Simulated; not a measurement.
**H₂O on several surfaces: where does it stick?**

Plane-wave DFT, PBE+D3(BJ), scalar-relativistic PAW potentials, cutoff 420 eV, no spin-orbit coupling; no spin polarisation. One H₂O on the relaxed slab of each surface, relaxed from 2 to 3 starts; the lowest end is kept. E_ads counts from the clean slab and the free molecule, negative is bound, no zero-point or thermal terms.

| surface | area per molecule (Å²) | slab thickness (Å) |
| --- | --- | --- |
| MoS₂ (R3m)(001), top plane S | 34 | 3.1 |
| HfO₂ (P2_1/c)(001), top plane O | 27 | 9.7 |
| TaC (Fm-3m)(100), top plane TaC | 40 | 4.4 |

Problem. Order the surfaces by binding, and say what becomes of the molecule.

Solution.
| surface | E_ads (eV) | ends as | lowest atom over the slab (Å) |
| --- | --- | --- | --- |
| HfO₂ (P2_1/c)(001), top plane O | -3.55 | H + HO | 0.52 |
| TaC (Fm-3m)(100), top plane TaC | -0.84 | one piece | 2.18 |
| MoS₂ (R3m)(001), top plane S | -0.17 | one piece | 2.37 |

Problem. What does that mean for selective growth or etching at 400 K?

Solution. Where it stays in one piece the residence time is τ = 10⁻¹³ s × exp(−E_ads/k_BT): TaC (Fm-3m)(100), top plane TaC 10^-2 s, MoS₂ (R3m)(001), top plane S 10^-11 s. Where it came apart without a barrier in the relaxation, the energy is that of a reaction, and the way back is recombination. The spread of 3.38 eV between the strongest and the weakest surface is 98 k_BT, which favours HfO₂ (P2_1/c)(001), top plane O. Selectivity in a process also hangs on barriers, coverage, defects and the groups that really cover the surface; few starts were tried, so lower ends can exist.

Spin-orbit coupling, left out, matters for the members with heavy elements. The ideal cut has dangling bonds and almost no gap in HfO₂ (P2_1/c)(001), top plane O; real faces reconstruct or are closed and bind more weakly. Slabs are thin, meshes coarse (errors of a tenth or two of an eV), and their faces ideal or simply closed, not reconstructed as in a reactor.

Cost: about 380 core-minutes for the runs cited, on Arm Neoverse V2, Intel Xeon Platinum 8375C (Ice Lake), Intel Xeon Processor @ 2.50GHz (Skylake/Cascade Lake) (shared hosts).